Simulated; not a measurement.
# AlP (210): surface energy and levels

Aim: for AlP, cut the (210) surface, relax it and get its surface energy and levels.

The COD entry's cell or inner coordinates are ideal or old and differ from later refinements, so a difference from it is no clean test against experiment.

Program: an electronic-structure code. Level of theory: DFT PBEsol, scalar-relativistic, plane waves, PAW. These are calculated values, not measurements.

1 further run of the same task is left out (set aside as unsound or not needed).

### Step 1. The structure to begin with

It takes space group F-43m (No. 216, cubic). The conventional cell has a = 5.470 Å, b = 5.470 Å, c = 5.470 Å, α = 90.00°, β = 90.00°, γ = 90.00°. Al (site symmetry -43m) is surrounded by 4 P at 2.37 Å. P (site symmetry -43m) is surrounded by 4 Al at 2.37 Å.

As a file:

```
Al P
1.0
     0.00000    2.73517    2.73517
     2.73517    0.00000    2.73517
     2.73517    2.73517    0.00000
Al P
1 1
Cartesian
  0.0000 0.0000 0.0000
  4.1028 4.1028 4.1028
```

This cell was relaxed beforehand with the same method: volume 20.46 Å³/atom, gap on the mesh 1.45 eV.

Bulk energy on matching settings, from an earlier run: -632.8672 eV/atom.

### Step 2. Cutting the (210) slab

Miller indices refer to the conventional cell of the relaxed bulk, F-43m (No. 216): a = 5.470 Å, b = 5.470 Å, c = 5.470 Å, α = 90.00°, β = 90.00°, γ = 90.00°.

Cut from the relaxed bulk: a (210) slab, 11.0 Å thick as cut, with 15 Å of vacuum; its outer planes are Al (top) and Al (bottom).

The slab as cut. Layers, bottom to top:

| plane | atoms per cell | height over the lowest (Å) |
| --- | --- | --- |
| 1 | Al | 0.00 |
| 2 | P | 0.61 |
| 3 | Al | 1.22 |
| 4 | P | 1.83 |
| 5 | Al | 2.45 |
| 6 | P | 3.06 |
| 7 | Al | 3.67 |
| 8 | P | 4.28 |
| 9 | Al | 4.89 |
| 10 | P | 5.50 |
| 11 | Al | 6.12 |
| 12 | P | 6.73 |
| 13 | Al | 7.34 |
| 14 | P | 7.95 |
| 15 | Al | 8.56 |
| 16 | P | 9.17 |
| 17 | Al | 9.79 |
| 18 | P | 10.40 |
| 19 | Al | 11.01 |

### Step 3. Single point on the unrelaxed (210) slab

The cell repeats along c, and a dipole correction in the vacuum removes the field between the copies.

Input file input.yaml:

```yaml
crystal:
  lattice:
    - [5.4703454645, 0.0, 0.0]
    - [-2.7351727322, 6.1160321595, 0.0]
    - [0.0, 0.0, 26.0088578871]
  atoms:
    - { symbol: Al, position: [0.7, 0.4, 0.2883632966] }
    - { symbol: P, position: [0.8, 0.1, 0.3118784858] }
    - { symbol: Al, position: [0.4, 0.8, 0.3353936751] }
    - { symbol: P, position: [0.5, 0.5, 0.3589088644] }
    - { symbol: Al, position: [0.1, 0.2, 0.3824240536] }
    - { symbol: P, position: [0.2, 0.9, 0.4059392429] }
    - { symbol: Al, position: [0.8, 0.6, 0.4294544322] }
    - { symbol: P, position: [0.9, 0.3, 0.4529696215] }
    - { symbol: Al, position: [0.5, 0.0, 0.4764848107] }
    - { symbol: P, position: [0.6, 0.7, 0.5] }
    - { symbol: Al, position: [0.2, 0.4, 0.5235151893] }
    - { symbol: P, position: [0.3, 0.1, 0.5470303785] }
    - { symbol: Al, position: [0.9, 0.8, 0.5705455678] }
    - { symbol: P, position: [0.0, 0.5, 0.5940607571] }
    - { symbol: Al, position: [0.6, 0.2, 0.6175759464] }
    - { symbol: P, position: [0.7, 0.9, 0.6410911356] }
    - { symbol: Al, position: [0.3, 0.6, 0.6646063249] }
    - { symbol: P, position: [0.4, 0.3, 0.6881215142] }
    - { symbol: Al, position: [0.0, 0.0, 0.7116367034] }
basis:
  ecutwfc: 420
kpoints:
  mp_grid: { grid: [6, 5, 1] }
hamiltonian:
  xc: pbesol
scf:
  occupations: { method: gaussian, width: 0.05 }
output:
  forces: true
  stress: true
  eigenvalues: true
efield:
  axis: 3
  dipole_correction: true
```

What it wrote:

```text
Warning: RAYON_NUM_THREADS=2 ignored (pool sized by the plan → 2); use --threads N
Engine: dft, x86_64-unknown-linux-gnu
Pseudopotentials: kind: paw
Pseudopotential: Al, paw, valence charge 3, recommended cutoff 420 eV (normal), Al.paw
Pseudopotential: P, paw, valence charge 5, recommended cutoff 420 eV (normal), P.paw
Functional definition: PBEsol
  exchange = pbesol_x
  correlation = pbesol_c
Crystal: 19 atoms, lattice volume = 870.173 Å³
Basis set: ecut = 420 eV, 16971 PW (Γ), exchange–correlation on 80×90×360 points (8 copies of the dense FFT grid, shifted against one another)
Bands: 57, of which v1, the nominal top of the filled ones, is band 38 counted from 1 (37 counted from 0)
Symmetry: 1 space group operations
k-points: 16 of 30 (time reversal used)
Non-local potential: Al, projectors of the file, l = 0: 2, l = 1: 2, l = 2: 1
Non-local potential: P, projectors of the file, l = 0: 2, l = 1: 2, l = 2: 2
PAW form: soft (Blöchl's): semilocal exchange-correlation on the pseudo side does not see the compensation charge
PAW frozen core: Al, regenerated for the run's functional, and the local potential with it (the file was generated under x = pbe(κ = 0.804, μ = 0.2195149727645171), c = pbe(β = 0.06672455060314922))
PAW frozen core: P, regenerated for the run's functional, and the local potential with it (the file was generated under x = pbe(κ = 0.804, μ = 0.2195149727645171), c = pbe(β = 0.06672455060314922))
PAW one-centre angular grid: Al, 110 points (default); XC on 64 Gauss nodes
PAW one-centre angular grid: P, 110 points (default); XC on 64 Gauss nodes
Initial density: superposition of atomic densities (neutral atoms: chi_scale 0, normalization atom), corrected by the library's trained network
Initial wavefunctions: pseudopotential atomic-orbital guess
Functional: x = pbesol(κ = 0.804, μ = 0.12345679012345678), c = pbesol(β = 0.046)
SCF iter   1: F=—  HF=-11908.121537 eV  |F-HF|=—  |Δ(HF+E_count)|=         —  Δρ=3.04e-3  dr2=1.84e-1  ethr=1.77e-3  p=-0.000 e·Å  D=-6.02e-14 V/Å  ΔV_dip=0.00 eV  dr2_dipole=5.07e-8  V_vac-E_F(+/−)=4.61/4.61 eV  ⟨swp⟩=9.1  Hψ=5560  notcnv=0  defer=115
efield: sawtooth ramp at fractional position 0.9500 (placed from the atoms, in the widest stretch of the axis that holds none; the zero of the levels goes with the place), width 0.1000; the density the first Hamiltonian is built on has a dipole p = -0.000 e·Å; the dipole correction subtracts the counter field D = -6.02e-14 V/Å, which shifts the + side's vacuum level by +0.00 eV against the − side's; the planar-averaged density in the ramp window peaks in size at 2.0e-5 e/Å³
preconditioner: auto → LDOS  [metal: Δε(μ)=0.016 eV  Ē_g=7.710 eV  σ=0.050 eV  W_gap=0.18  n_scr=84 (ndim 8)  ℏωp=10.9 eV  f_vac=0.451  D(μ)=10.39/eV (n_scr^D=58)  β→1.0]
SCF iter   2: F=—  HF=-11908.097918 eV  |F-HF|=—  |Δ(HF+E_count)|=   2.36e-2  Δρ=1.68e-3  dr2=7.96e-2  ethr=2.45e-4  p=-0.001 e·Å  D=-1.56e-4 V/Å  ΔV_dip=0.00 eV  dr2_dipole=1.88e-8  V_vac-E_F(+/−)=4.58/4.58 eV  ⟨swp⟩=3.0  Hψ=1659  notcnv=0  defer=226
SCF iter   3: F=—  HF=-11908.090987 eV  |F-HF|=—  |Δ(HF+E_count)|=   6.93e-3  Δρ=3.84e-4  dr2=3.40e-3  ethr=1.06e-4  p=-0.000 e·Å  D=-4.19e-5 V/Å  ΔV_dip=0.00 eV  dr2_dipole=6.16e-9  V_vac-E_F(+/−)=4.60/4.60 eV  ⟨swp⟩=2.2  Hψ=1146  notcnv=0  defer=226
SCF iter   4: F=—  HF=-11908.091251 eV  |F-HF|=—  |Δ(HF+E_count)|=   2.64e-4  Δρ=2.23e-4  dr2=2.34e-3  ethr=4.53e-6  p=-0.000 e·Å  D=-4.45e-5 V/Å  ΔV_dip=0.00 eV  dr2_dipole=3.13e-7  V_vac-E_F(+/−)=4.60/4.60 eV  ⟨swp⟩=2.7  Hψ=1542  notcnv=0  defer=226
SCF iter   5: F=—  HF=-11908.091081 eV  |F-HF|=—  |Δ(HF+E_count)|=   1.70e-4  Δρ=1.23e-4  dr2=8.45e-4  ethr=3.12e-6  p=-0.000 e·Å  D=-3.26e-5 V/Å  ΔV_dip=0.00 eV  dr2_dipole=7.60e-7  V_vac-E_F(+/−)=4.60/4.59 eV  ⟨swp⟩=2.6  Hψ=1145  notcnv=0  defer=226
SCF iter   6: F=—  HF=-11908.091027 eV  |F-HF|=—  |Δ(HF+E_count)|=   5.40e-5  Δρ=7.69e-5  dr2=2.96e-4  ethr=1.13e-6  p=-0.000 e·Å  D=-2.27e-5 V/Å  ΔV_dip=0.00 eV  dr2_dipole=3.72e-7  V_vac-E_F(+/−)=4.60/4.59 eV  ⟨swp⟩=2.6  Hψ=1007  notcnv=0  defer=226
SCF iter   7: F=—  HF=-11908.090986 eV  |F-HF|=—  |Δ(HF+E_count)|=   4.12e-5  Δρ=4.15e-5  dr2=8.06e-5  ethr=3.95e-7  p=-0.000 e·Å  D=-2.23e-5 V/Å  ΔV_dip=0.00 eV  dr2_dipole=3.43e-7  V_vac-E_F(+/−)=4.60/4.60 eV  ⟨swp⟩=2.9  Hψ=1124  notcnv=0  defer=226
SCF iter   8: F=—  HF=-11908.090966 eV  |F-HF|=—  |Δ(HF+E_count)|=   1.99e-5  Δρ=1.76e-5  dr2=1.10e-5  ethr=1.07e-7  p=-0.000 e·Å  D=-2.39e-5 V/Å  ΔV_dip=0.00 eV  dr2_dipole=2.71e-7  V_vac-E_F(+/−)=4.60/4.60 eV  ⟨swp⟩=2.9  Hψ=1352  notcnv=0  defer=226
SCF iter   9: F=—  HF=-11908.090967 eV  |F-HF|=—  |Δ(HF+E_count)|=   8.71e-7  Δρ=7.72e-6  dr2=1.79e-6  ethr=1.47e-8  p=-0.000 e·Å  D=-2.78e-5 V/Å  ΔV_dip=0.00 eV  dr2_dipole=1.71e-7  V_vac-E_F(+/−)=4.60/4.60 eV  ⟨swp⟩=2.3  Hψ=1162  notcnv=0  defer=226
SCF iter  10: F=—  HF=-11908.090968 eV  |F-HF|=—  |Δ(HF+E_count)|=   3.76e-7  Δρ=3.41e-6  dr2=3.45e-7  ethr=2.39e-9  p=-0.000 e·Å  D=-3.13e-5 V/Å  ΔV_dip=0.00 eV  dr2_dipole=8.82e-8  V_vac-E_F(+/−)=4.60/4.60 eV  ⟨swp⟩=2.1  Hψ=1065  notcnv=0  defer=226
SCF iter  11: F=—  HF=-11908.090968 eV  |F-HF|=—  |Δ(HF+E_count)|=   6.36e-8  Δρ=1.78e-6  dr2=1.26e-7  ethr=1.33e-10  p=-0.000 e·Å  D=-3.31e-5 V/Å  ΔV_dip=0.00 eV  dr2_dipole=5.16e-8  V_vac-E_F(+/−)=4.60/4.60 eV  ⟨swp⟩=22.3  Hψ=6870  notcnv=0
SCF iter  12: F=-11908.090968 eV  HF=-11908.090968 eV  |F-HF|=5.17e-8  |Δ(HF+E_count)|=   4.80e-9  Δρ=1.02e-6  dr2=4.61e-8  ethr=1.33e-10  p=-0.000 e·Å  D=-3.45e-5 V/Å  ΔV_dip=0.00 eV  dr2_dipole=1.91e-8  V_vac-E_F(+/−)=4.60/4.60 eV  ⟨swp⟩=5.3  Hψ=2728  notcnv=0
SCF 1 converged in 12 iterations: F = -11908.090968 eV  dr2 = 4.61e-8
SCF converged after 12 iterations
Free energy (F): -11908.090968 eV
Harris-Foulkes:  -11908.090968 eV  (|F-HF|=5.17e-8)
Internal energy: -11908.077313 eV  (E = F + TS)
E sigma→0 (E₀):  -11908.084140 eV
Entropy (-TS):   -0.013654 eV (-0.719 meV/atom)
Fermi energy:    0.083346 eV
Dipole field:    D = -0.000124 V/Å  (p = -0.000595 e·Å, saw-weighted, corrected)
Work function:   Φ+ = 4.5985 eV   Φ− = 4.5953 eV
Levels:          The Fermi level and band energies are counted from a zero that moves with the ramp; work functions are not
--- Per-component energies (eV) ---
  E_band       = -370.769711
  E_kinetic    = 847.534408
  E_local      = -21076.770703  (includes V_loc(G=0)·N_el)
  E_nonlocal   = 414.566566
  E_hartree    = 10186.513521
  E_xc         = -932.260861
  E_vxc        = -823.475357  (∫ρ·V_xc dr)
  E_paw        = -9535.224171  (= ΣΔE_a)
  E_vpaw       = -105.647756  (= ΣTr[D̂ρ^β])
  E_aug_tail   = 0.000004  (compensation charges beyond the density's cutoff)
  E_efield     = 0.000000  (sawtooth field / dipole correction)
  E_vefield    = 0.000000  (∫n·V_field dr)
  E_ewald      = 8186.957668
  E_core_change = 0.606255  (= ΣΔE_core)
  E_smearing   = -0.013654  (= −TS)
  E_closure    = 0.000000  (closes the sum)
  Σ components = -11908.090968   (vs F -11908.090968, Δ=0.00e0)
--- Forces (eV/Å), atoms counted from 1 ---
  atom   1  Al     0.94751372     0.10162500     0.55434467
  atom   2  P     -0.30414215    -0.37344186    -0.44782638
  atom   3  Al     0.39526280     0.55585428     0.40989515
  atom   4  P     -0.54192438    -0.06975781    -0.28850235
  atom   5  Al    -0.36691608    -0.15931563    -0.18598308
  atom   6  P     -0.26712867    -0.18536651    -0.22781141
  atom   7  Al     0.15146491     0.11289677     0.11533147
  atom   8  P     -0.04294719     0.03898481     0.12520018
  atom   9  Al     0.08073587     0.00823462    -0.00388922
  atom  10  P     -0.10445576     0.00034404     0.00015005
  atom  11  Al     0.08118602    -0.00934733     0.00382230
  atom  12  P     -0.04204391    -0.03808130    -0.12452208
  atom  13  Al     0.15174854    -0.11400613    -0.11555782
  atom  14  P     -0.26768599     0.18757189     0.22810545
  atom  15  Al    -0.36809443     0.15825566     0.18585945
  atom  16  P     -0.54266325     0.06962809     0.28779374
  atom  17  Al     0.39578931    -0.55765676    -0.41024272
  atom  18  P     -0.30238292     0.37201070     0.44940587
  atom  19  Al     0.94668678    -0.09843872    -0.55554994
  max |Σ_I F_I| component: 2.33e-5 eV/Å
--- Stress (GPa, compression-positive) ---
       -0.852069      -0.000183       0.000112
       -0.000183      -0.786410      -0.063959
        0.000112      -0.063981      -0.292378
  P = ⅓ Tr σ = -0.6436 GPa (-6.436 kbar)
--- Band table (eV; the first three rows and the last of 16) ---
  k-point 0: bands = ["-12.1374", "-11.6126", "-10.8750", "-10.2442", "-10.1180", "-10.0978", "-10.0449", "-9.5218", "-9.4710", "-5.9446", "-5.7263", "-5.6812", "-5.6216", "-5.4111", "-5.1260", "-4.9026", "-4.1751", "-4.1439", "-4.1097", "-3.7648", "-3.7146", "-3.4347", "-3.3848", "-3.0272", "-2.9999", "-2.8879", "-2.7067", "-2.6013", "-2.5836", "-2.1821", "-2.0642", "-1.5840", "-1.4337", "-1.0720", "-0.7995", "-0.7127", "-0.2127", "0.2689", "0.3010", "0.4185", "1.4405", "1.8779", "2.2040", "2.3804", "2.8510", "3.0462", "3.1201", "3.1652", "3.2214", "3.4673", "3.5187", "3.6540", "3.7397", "3.9174", "3.9479", "4.2575", "4.2774"]
  k-point 1: bands = ["-12.0221", "-11.5077", "-10.8009", "-10.5909", "-10.2646", "-10.1683", "-9.9809", "-9.5581", "-9.5112", "-5.8574", "-5.7463", "-5.6947", "-5.4629", "-5.3304", "-5.0429", "-4.8787", "-4.2517", "-3.9181", "-3.8361", "-3.8115", "-3.4400", "-3.3442", "-3.2785", "-3.1299", "-2.9362", "-2.9343", "-2.7340", "-2.6158", "-2.3937", "-2.1442", "-2.0387", "-1.8691", "-1.5693", "-1.3682", "-0.9006", "-0.7577", "0.0068", "0.1857", "0.4733", "0.4986", "1.4844", "1.7949", "1.8981", "2.2895", "2.3713", "2.5160", "2.6126", "2.8797", "3.0751", "3.2623", "3.3919", "3.4149", "3.5223", "3.7527", "3.9685", "4.0702", "4.0995"]
  k-point 2: bands = ["-11.6890", "-11.2390", "-11.1415", "-10.7896", "-10.4954", "-10.2652", "-10.0106", "-9.6222", "-9.5703", "-5.9843", "-5.8430", "-5.6348", "-5.2593", "-5.1673", "-4.6729", "-4.5098", "-4.1841", "-3.8805", "-3.6920", "-3.6481", "-3.1685", "-3.1419", "-3.0614", "-2.9908", "-2.8501", "-2.8127", "-2.7741", "-2.6065", "-2.4310", "-2.3824", "-2.0685", "-2.0157", "-1.9378", "-1.6967", "-0.8874", "-0.8064", "-0.0514", "0.0592", "0.6555", "0.6833", "1.0988", "1.3661", "1.8063", "1.9063", "1.9420", "2.1463", "2.4420", "2.5554", "2.7455", "2.8596", "3.0415", "3.2761", "3.5480", "3.6945", "3.7846", "3.9556", "4.2111"]
  k-point 15: bands = ["-11.2517", "-11.0520", "-10.8903", "-10.7644", "-10.5997", "-10.4742", "-10.2690", "-9.7359", "-9.7106", "-6.1197", "-5.9582", "-5.7392", "-5.7034", "-5.4741", "-5.1473", "-5.0264", "-4.7188", "-4.3235", "-4.0350", "-3.7690", "-3.6037", "-3.2649", "-3.1256", "-2.8201", "-2.5943", "-2.4005", "-2.2275", "-2.0873", "-2.0546", "-1.9671", "-1.8520", "-1.7849", "-1.7029", "-1.6227", "-0.7421", "-0.6592", "-0.0528", "-0.0155", "0.5535", "0.6702", "1.9361", "2.0861", "2.6643", "2.7602", "2.8852", "3.0696", "3.2642", "3.3147", "3.4843", "3.5348", "3.6371", "3.7986", "3.9102", "4.0376", "4.1516", "4.2066", "4.2401"]
```

It took 62 s on 2 threads of an x86-64 CPU, shared host; peak memory 1.4 GiB.

This gives work function 4.60 eV.

Plane-averaged electrostatic potential energy of an electron across the slab, counted from the Fermi level:

z (Å), V (eV) and a bar:
```
     1.73       4.60 ##############################
     2.31       4.60 ##############################
     2.60       4.60 ##############################
     3.18       4.59 ##############################
     3.47       4.59 ##############################
     4.05       4.59 ##############################
     4.62       4.58 ##############################
     4.91       4.57 ##############################
     5.49       4.49 ##############################
     5.78       4.38 #############################
     6.36       3.75 ###########################
     6.94       1.82 #####################
     7.22       0.78 #################
     7.80      -2.84 #####
     8.09      -4.10 #
     8.67      -2.86 #####
     8.96      -3.26 ####
     9.54      -3.92 ##
    10.11      -3.17 ####
    10.40      -4.18 #
    10.98      -3.28 ####
    11.27      -3.08 ####
    11.85      -4.40 
    12.43      -3.01 #####
    12.72      -3.75 ##
    13.29      -3.75 ##
    13.58      -3.01 #####
    14.16      -4.40 
    14.74      -3.08 ####
    15.03      -3.28 ####
    15.61      -4.18 #
    15.89      -3.17 ####
    16.47      -3.91 ##
    17.05      -3.26 ####
    17.34      -2.86 #####
    17.92      -4.10 #
    18.21      -2.84 #####
    18.78       0.78 #################
    19.07       1.82 #####################
    19.65       3.76 ###########################
    20.23       4.38 #############################
    20.52       4.49 ##############################
    21.10       4.57 ##############################
    21.39       4.59 ##############################
    21.96       4.60 ##############################
    22.54       4.60 ##############################
    22.83       4.60 ##############################
    23.41       4.60 ##############################
    23.70       4.60 ##############################
    24.27       4.60 ##############################
```

(Continued in part 2 of 2.)
